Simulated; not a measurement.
LaC6N9, one structure, two calculations

Cell: a computed structure from the Materials Project (it need not be an observed phase), taken as it stands.

```cif
data_structure
_symmetry_space_group_name_H-M 'P 1'
_symmetry_Int_Tables_number 1
_cell_length_a 7.0765
_cell_length_b 7.0765
_cell_length_c 10.3524
_cell_angle_alpha 90.000
_cell_angle_beta 90.000
_cell_angle_gamma 111.419
_cell_volume 482.61
loop_
_atom_site_label
_atom_site_type_symbol
_atom_site_fract_x
_atom_site_fract_y
_atom_site_fract_z
_atom_site_occupancy
La1 La 0.71541 0.28459 0.25000 1
La2 La 0.28459 0.71541 0.75000 1
C3 C 0.72553 0.55678 0.75000 1
C4 C 0.99685 0.28701 0.94912 1
C5 C 0.00315 0.71299 0.44912 1
C6 C 0.27447 0.44322 0.25000 1
C7 C 0.55678 0.72553 0.25000 1
C8 C 0.44322 0.27447 0.75000 1
C9 C 0.28701 0.99685 0.44912 1
C10 C 0.71299 0.00315 0.94912 1
C11 C 0.99685 0.28701 0.55088 1
C12 C 0.00315 0.71299 0.05088 1
C13 C 0.71299 0.00315 0.55088 1
C14 C 0.28701 0.99685 0.05088 1
N15 N 0.13973 0.41170 0.90395 1
N16 N 0.86027 0.58830 0.40395 1
N17 N 0.52908 0.47092 0.75000 1
N18 N 0.47092 0.52908 0.25000 1
N19 N 0.90119 0.64491 0.75000 1
N20 N 0.09881 0.35509 0.25000 1
N21 N 0.64491 0.90119 0.25000 1
N22 N 0.35509 0.09881 0.75000 1
N23 N 0.15913 0.84087 0.50853 1
N24 N 0.84087 0.15913 0.00853 1
N25 N 0.84087 0.15913 0.49147 1
N26 N 0.15913 0.84087 0.99147 1
N27 N 0.41170 0.13973 0.40395 1
N28 N 0.58830 0.86027 0.90395 1
N29 N 0.13973 0.41170 0.59605 1
N30 N 0.86027 0.58830 0.09605 1
N31 N 0.58830 0.86027 0.59605 1
N32 N 0.41170 0.13973 0.09605 1
```

Atoms are numbered from 1 in the order listed; like atoms form one site, named after its first atom.

First run. Method: Kohn–Sham DFT, PBE, plane waves and PAW, scalar-relativistic, 420 eV cutoff, Γ-centred 4×4×3 k-points, Fermi–Dirac smearing 0.02 eV.

```
site  atom  V_zz (10²¹ V/m²)     η
  La     1            -10.76  0.31
  C3     3             -2.37  0.24
  C4     4             -2.37  0.15
 N15    15             -3.28  0.81
 N17    17              7.67  0.57
 N19    19             -3.02  0.98
 N23    23              7.57  0.52
```

Second run. The same atoms and settings, except that the functional is r2SCAN and the cutoff is 500 eV.

(1) What does the second run give?

Results:

(1) 

```
site  atom    V_zz     η  change of V_zz
  La     1  -10.96  0.30           -0.20
  C3     3   -2.78  0.19           -0.41
  C4     4   -2.77  0.11           -0.40
 N15    15   -3.23  0.87           +0.05
 N17    17    7.94  0.58           +0.27
 N19    19    3.03  0.97               –
 N23    23    7.83  0.53           +0.26
```

The largest change of V_zz along a kept axis is on C3, from -2.37 to -2.78. In per cent, |V_zz| changes by +2 on La, +17 on C, -2 to +4 on N (all sites that start above 0.5, bar those whose gradient vanishes or changes sign or whose main axis turns by over 40°). On N19 the largest principal value lies along another axis in the second run, so the two V_zz can't be compared directly.

Without spin–orbit coupling (the program notes it for La) the gradients can shift by some per cent, and by up to a factor of two, as the program warns.
For the first run: The largest force is 0.4 eV/Å, so the atoms aren't at the calculated equilibrium and relaxing them would move these values.
For the second run: The largest force is 0.5 eV/Å, so the atoms aren't at the calculated equilibrium and relaxing them would move these values.

Run times: of two timed runs behind this (inputs of 32 atoms), the shorter took 1.9 min of wall time and the longer 3.6 min, on one thread of Arm Neoverse V1. Launch command: `dft run input.yaml --threads 1 --pin off --max-ram 3072MiB --backend cpu --events-out ev --progress --plain --runs-dir out`. The hosts were shared, so the times are rough. The program was a development build.
